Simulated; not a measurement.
The system is YN.

```xyz
2
Lattice="0.0000 2.6480 2.6480 2.6480 0.0000 2.6480 2.6480 2.6480 0.0000" Properties=species:S:1:pos:R:3 pbc="T T T"
Y     0.0000    0.0000    0.0000
N     1.3240    1.3240    1.3240
```

The cell comes from a database or a generator and needn't be the stable form of this composition.

| Item | Value |
| --- | --- |
| Program | unnamed code |
| Task | relaxation of cell and atoms |
| Functional | HF |
| Potentials or basis | built-in PAW |
| Cutoff | 420 eV (not typed: the program's choice for these potentials) |
| k mesh | 5 × 5 × 5 |
| Occupations | fermi-dirac, width 0.05 eV |
| Spin | no spin polarisation |

At the start: volume 18.57 Å³/atom.

Task: How do energy, volume and symmetry change on relaxing?

Result: It ends after 5 steps and the volume is 19.11 Å³/atom (+2.9 %); space group F-43m (No. 216, to 0.05 Å).

The path:
| step | energy change (eV) | largest force (eV/Å) | volume (Å³) |
| --- | --- | --- | --- |
| 1 | 0.0000 | 0.0000 | 37.13 |
| 2 | -0.0050 | 0.0000 | 39.01 |
| 3 | -0.0114 | 0.0000 | 38.25 |
| 4 | -0.0114 | 0.0000 | 38.22 |
| 5 | -0.0125 | 0.0000 | 38.22 |

Final structure:
```yaml
crystal:
  lattice:
    - [0.00000, 2.67365, 2.67365]
    - [2.67365, 0.00000, 2.67365]
    - [2.67365, 2.67365, 0.00000]
  atoms:
    - { symbol: Y, position: [0.00000, 0.00000, 0.00000] }
    - { symbol: N, position: [0.25000, 0.25000, 0.25000] }
```

Caveat: the plane-wave basis is chosen anew once the cell has moved, so the energies of steps on either side of that aren't comparable; the PAW data sets come from PBE, with cores solved anew for the run's functional, which leaves a small shift of forces and pressure.

Cost: the HF cell relaxation behind this (2 atoms in its input) took 52 s on one NVIDIA H100 GPU, with 2 threads of AMD EPYC 7R13 (Zen 3). The host was shared with other jobs. The program was a development build.
